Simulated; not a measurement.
# SiO2 (Ima2): notebook, part 2 of 2

Earlier steps stand in the parts before.

## Step 4: Relaxation of cell and atoms, r2SCAN

Input file input.yaml:

```yaml
crystal:
  lattice:
    - [-5.1085, 3.97895, 2.47825]
    - [5.1085, -3.97895, 2.47825]
    - [5.1085, 3.97895, -2.47825]
  atoms:
    - { symbol: Si, position: [0.1434, 0.89817, 0.04157] }
    - { symbol: Si, position: [0.8566, 0.10183, 0.95843] }
    - { symbol: Si, position: [0.1434, 0.60183, 0.74523] }
    - { symbol: Si, position: [0.8566, 0.39817, 0.25477] }
    - { symbol: O, position: [0.90569, 0.90569, 0.0] }
    - { symbol: O, position: [0.90569, 0.40569, 0.5] }
    - { symbol: O, position: [0.0339, 0.70843, 0.82547] }
    - { symbol: O, position: [0.88296, 0.20843, 0.17453] }
    - { symbol: O, position: [0.12464, 0.7359, 0.23008] }
    - { symbol: O, position: [0.50582, 0.89456, 0.76992] }
    - { symbol: O, position: [0.12464, 0.39456, 0.88874] }
    - { symbol: O, position: [0.50582, 0.2359, 0.11126] }
hamiltonian:
  xc: r2scan
  pseudopotentials: { kind: paw }
kpoints:
  mp_grid: { grid: [6, 6, 6] }
scf:
  occupations: { method: fermi_dirac, width: 0.05 }
output:
  forces: true
  stress: true
  eigenvalues: true
relax:
  f_tol: 0.01
  max_steps: 40
  cell: { stress_tol: 0.05 }
```

Potentials or basis: built-in PAW.

Started as:

```sh
$ dft run input.yaml --threads 4 --pin off --max-ram 11264MiB --backend cpu --events-out ev --progress --plain --runs-dir out
```

Standard output:

```text
Warning: RAYON_NUM_THREADS=4 ignored (pool sized by the plan → 4); use --threads N
Engine: dft, aarch64-unknown-linux-gnu
Pseudopotentials: kind: paw
Pseudopotential: Si, paw, valence charge 4, recommended cutoff 500 eV (meta_gga), Si.paw
Pseudopotential: O, paw, valence charge 6, recommended cutoff 500 eV (meta_gga), O.paw
Functional definition: r2SCAN
  parameter k0 = 0.174
  parameter k1 = 0.065
  parameter a1 = 4.9479
  exchange = r2scan_x(k0 = k0, k1 = k1, a1 = a1)
  correlation = r2scan_c
Crystal: 12 atoms, lattice volume = 201.496 Å³
Basis set: ecut = 500 eV, 5089 PW (Γ), exchange–correlation on 216×216×216 points (64 copies of the dense FFT grid, shifted against one another)
Bands: 44, of which v1, the nominal top of the filled ones, is band 32 counted from 1 (31 counted from 0)
Symmetry: 4 space group operations
Space group: Ima2 (ITA 46), of the structure as read, at distance tolerance 5.9e-5 Å
k-points: 46 of 216 (time reversal used)
Non-local potential: Si, projectors of the file, l = 0: 2, l = 1: 2, l = 2: 2
Non-local potential: O, projectors of the file, l = 0: 2, l = 1: 2, l = 2: 1
PAW form: soft (Blöchl's): semilocal exchange-correlation on the pseudo side does not see the compensation charge
PAW frozen core: Si, regenerated for the run's functional (the file was generated under x = pbe(κ = 0.804, μ = 0.2195149727645171), c = pbe(β = 0.06672455060314922))
[... 168 lines left out ...]
  atom   5  O      0.00000000    -0.00000000    -0.00008807
  atom   6  O     -0.00000000     0.00000000    -0.00008807
  atom   7  O      0.00000000    -0.00008244    -0.00009679
  atom   8  O      0.00000000     0.00008244    -0.00009679
  atom   9  O      0.00009487    -0.00011143     0.00012912
  atom  10  O     -0.00009487     0.00011143     0.00012912
  atom  11  O     -0.00009487    -0.00011143     0.00012912
  atom  12  O      0.00009487     0.00011143     0.00012912
  max |Σ_I F_I| component: 1.96e-6 eV/Å
--- Stress (GPa, compression-positive) ---
        0.002736       0.000000       0.000000
        0.000000       0.016681       0.000000
        0.000000       0.000000      -0.007499
  P = ⅓ Tr σ = 0.0040 GPa (0.040 kbar)
--- Band table (eV; the first three rows and the last of 46) ---
  k-point 0: bands = ["-21.2581", "-20.3321", "-19.8674", "-19.7900", "-19.2730", "-19.2152", "-19.2040", "-19.1958", "-9.4911", "-9.1405", "-8.6343", "-6.5709", "-6.4781", "-6.3119", "-6.2932", "-5.8383", "-4.3452", "-3.8953", "-3.4570", "-3.3097", "-2.9218", "-2.8174", "-2.7966", "-2.7200", "-2.2332", "-2.2321", "-2.0151", "-1.9712", "-1.8821", "-1.3887", "-1.2837", "-1.1702", "5.5271", "8.7039", "9.0485", "9.2836", "9.5216", "9.6876", "9.7520", "9.7964", "10.2897", "10.3173", "10.9225", "11.1598"]
  k-point 1: bands = ["-21.2279", "-20.4169", "-19.9242", "-19.6802", "-19.2647", "-19.2175", "-19.2012", "-19.1973", "-9.6387", "-9.1836", "-8.3841", "-6.6120", "-6.4449", "-6.3277", "-6.2720", "-5.8789", "-4.3280", "-3.8941", "-3.4683", "-3.2904", "-2.9248", "-2.8835", "-2.8092", "-2.7234", "-2.3748", "-2.2132", "-2.0781", "-2.0308", "-1.6608", "-1.3648", "-1.3092", "-1.1125", "5.6853", "8.3552", "8.9730", "9.3240", "9.5152", "9.5923", "9.8218", "10.0172", "10.2139", "10.5220", "10.8496", "11.2155"]
  k-point 2: bands = ["-21.1510", "-20.5840", "-19.9509", "-19.5714", "-19.2445", "-19.2181", "-19.2020", "-19.1965", "-9.8650", "-9.1906", "-8.0125", "-6.7120", "-6.3675", "-6.3329", "-6.2432", "-5.9834", "-4.2858", "-3.8950", "-3.4632", "-3.2659", "-3.1043", "-2.8996", "-2.7985", "-2.7352", "-2.4897", "-2.3023", "-2.0985", "-2.0619", "-1.4573", "-1.3336", "-1.2915", "-1.0373", "6.1180", "7.6155", "9.0551", "9.3185", "9.3998", "9.5771", "9.9202", "10.1321", "10.4419", "10.5102", "10.7661", "11.2353"]
  k-point 45: bands = ["-20.8626", "-20.8104", "-20.3361", "-19.2446", "-19.2259", "-19.2120", "-19.2046", "-19.1872", "-10.5043", "-8.4064", "-7.4368", "-7.3512", "-6.6875", "-6.2693", "-6.0705", "-5.8737", "-4.1906", "-3.9866", "-3.5040", "-3.4924", "-3.1304", "-2.9707", "-2.8810", "-2.6455", "-2.5079", "-2.4661", "-2.2269", "-2.0404", "-1.3935", "-1.3319", "-0.9453", "-0.9441", "7.4569", "7.6192", "7.9501", "8.1164", "9.2080", "9.4708", "10.0833", "10.5565", "10.6912", "10.8681", "10.9449", "11.2762"]
--- Relaxed structure (9 steps of the walk, 8 accepted, 1 SCFs on fresh bases) ---
  F+E_penalty+E_count = -7120.18359705 eV   max|allowed force component| = 3.872e-4 eV/Å   (the final SCF, on the basis selected at the relaxed cell)
  cell:  # Å, volume = 214.4974 Å³
    - [-4.920468326274363, 4.270952562292986, 2.5517068579940805]
    - [4.920468326274363, -4.270952562292986, 2.5517068579940805]
    - [4.920468326274363, 4.270952562292986, -2.5517068579940805]
  atoms:
    - { symbol: Si, position: [0.14972243953004227, 0.9075033645822124, 0.05799001420588479] }
    - { symbol: Si, position: [0.8495133503763274, 0.09173242532415743, 0.9420099857941152] }
    - { symbol: Si, position: [0.14972243953004225, 0.5917324253241576, 0.7422190749478299] }
    - { symbol: Si, position: [0.8495133503763275, 0.40750336458221226, 0.25778092505217004] }
    - { symbol: O, position: [0.9379764720466081, 0.9379764720466081, -3.2698139131745943e-19] }
    - { symbol: O, position: [0.9379764720466082, 0.43797647204660817, 0.49999999999999994] }
    - { symbol: O, position: [0.0766931613235393, 0.7264083219198254, 0.8502848394037141] }
    - { symbol: O, position: [0.8761234825161113, 0.22640832191982535, 0.1497151605962861] }
    - { symbol: O, position: [0.07726444232447935, 0.7314949205407214, 0.22779994673800405] }
    - { symbol: O, position: [0.5036949738027174, 0.8494644955864754, 0.7722000532619959] }
    - { symbol: O, position: [0.07726444232447946, 0.3494644955864754, 0.845769521783758] }
    - { symbol: O, position: [0.5036949738027174, 0.23149492054072146, 0.15423047821624208] }
```

It took 3.3 min on 4 threads of Arm Neoverse V2, shared host; peak memory 1.3 GiB.

Results:

| Property | Result |
| --- | --- |
| Free energy | -7120.1836 eV |
| Relaxed volume | 17.87 Å³/atom |
| Relaxed cell | a = 6.997 Å, b = 6.997 Å, c = 6.997 Å, α = 90.63°, β = 104.77°, γ = 137.23° |
| Space group after relaxing (to 0.05 Å) | Ima2 (No. 46) |
| Energy gained by relaxing | 9.6 meV/atom |
| Ionic steps | 9 |
| Pressure after relaxing | 0.0 GPa |
| Band gap on the k mesh | 6.45 eV, indirect (least direct gap 6.70 eV) |

Step by step:
| step | energy change (eV) | largest force (eV/Å) | volume (Å³) |
| --- | --- | --- | --- |
| 1 | 0.0000 | 0.3979 | 201.50 |
| 2 | -0.0185 | 0.3240 | 201.76 |
| 3 | -0.0783 | 0.1574 | 207.29 |
| 4 | -0.1079 | 0.1062 | 213.00 |
| 5 | -0.1120 | 0.0304 | 214.03 |
| 6 | -0.1127 | 0.0190 | 214.25 |
| 7 | -0.1127 | 0.0101 | 214.54 |
| 8 | -0.1128 | 0.0004 | 214.50 |
| 9 | -0.1157 | 0.0004 | 214.50 |

Final structure:
```xyz
12
Lattice="-4.9205 4.2710 2.5517 4.9205 -4.2710 2.5517 4.9205 4.2710 -2.5517" Properties=species:S:1:pos:R:3 pbc="T T T"
Si    4.0140   -2.9888    2.5498
Si    0.9065    7.2597   -0.0020
Si    5.8270    1.2822   -0.0020
Si   -0.9065    2.9888    2.5498
O     0.0000    0.0000    4.7869
O     0.0000    4.2710    2.2352
O     7.3807    0.8566   -0.1204
O    -2.4602    3.4143    2.4313
O     4.3400   -1.8213    1.4824
O     5.5009    1.8213    1.4824
O     5.5009    2.4497   -1.0693
O    -0.5805    1.8213    1.4824
```

Levels at points of the mesh, in eV from the valence-band top:
```
              k point  band 29  band 30  band 31  band 32  band 33  band 34  band 35  band 36
   (0.00, 0.00, 0.00)    -0.96    -0.46    -0.36    -0.24     6.45     9.63     9.97    10.21
  (0.00, 0.00, -0.50)    -0.48    -0.41    -0.30    -0.09     7.50     7.97    10.09    10.15
  (0.00, -0.50, 0.00)    -0.87    -0.87    -0.17    -0.17     8.77     8.77     9.96     9.96
 (0.00, -0.50, -0.50)    -0.84    -0.76    -0.50     0.00     8.79     9.00     9.51     9.81
(-0.50, -0.50, -0.50)    -0.47    -0.41    -0.02    -0.02     8.38     8.54     8.88     9.04
```

Caveat: the plane-wave basis is chosen anew once the cell has moved, so the energies of steps on either side of that aren't comparable; the PAW data sets come from PBE, with cores solved anew for the run's functional, which leaves a small shift of forces and pressure.

## Step 5: The runs side by side

```csv
level,cutoff (eV),gap on the mesh (eV),pressure (GPa),relaxed volume (Å³/atom)
revPBE,420,5.69,0.0,18.71
BLYP,420,5.62,0.0,18.89
r2SCAN,500,6.45,0.0,17.87
```

Alike in all rows: task relaxation of cell and atoms; potentials or basis built-in PAW; no spin polarisation; cell relaxed; k mesh 6 × 6 × 6; smearing fermi-dirac 0.05 eV.

Caveats: the plane-wave basis is chosen anew once the cell has moved, so the energies of steps on either side of that aren't comparable; the PAW data sets come from PBE, with cores solved anew for the run's functional, which leaves a small shift of forces and pressure.

Absolute energies hang on the potentials; compare differences alone.
